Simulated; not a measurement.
## Si: energy along a strain

Si, Fm-3m, a = 3.822 Å (as given, not relaxed at this level: -2.1 GPa). This isn't the element's structure at ambient conditions. The program: PBE+D3(BJ), PAW, 420 eV, Γ-centred 22×22×22 mesh on 1 atom, Gaussian smearing 0.15 eV; no spin polarisation. Cell vectors (Å): 0.000 1.911 1.911; 1.911 0.000 1.911; 1.911 1.911 0.000. The cell is strained by x per cent times the pattern (0 0 1 0 0 0) in the order xx yy zz yz xz xy (engineering shears), with fractional coordinates held. y is the free energy over the start, V0 = 13.954 Å³/atom. Points with a strain past 8.5 % were computed too (2) and aren't used here.

| x (%) | y (meV/atom) |
| --- | --- |
| -7.50 | ? |
| -5.00 | 0.82 |
| 0.00 | 0.00 |
| 2.50 | 6.95 |
| 5.00 | 16.86 |
| 7.50 | 27.43 |

Q: Fit y = c1 x + c2 x² + c3 x³ to the other rows, get the stiffness along the pattern, and predict the missing energy.

A: Least squares on the rows shown. y = 2.0568 x + 0.35213 x² − 0.018448 x³. The clamped-ion stiffness p·C·p = 2 × 3.521 eV × 160.2 / 13.954 Å³ = 81 GPa, which is C33 in these axes (C11 of the cubic crystal) (second derivative at the start, which stands under stress). At x = -7.50 the fit asked for gives 12.16 meV/atom. The run gave 10.53 meV/atom, so the fit is 1.63 meV/atom too high, 5.9 % of the span of the series, against an rms of 0.07 meV/atom on the fitted rows. The row lies outside the fitted range. With a term in x⁴ added, a fit to the same known rows (none to spare) predicts 9.83 meV/atom, a smaller miss on the other side.

Time and hardware: 8 of the runs behind this (PBE+D3(BJ) single point) took 1.6 to 4.2 s of wall time each (median 3.9 s), on one thread (processor not recorded). The program was a development build.
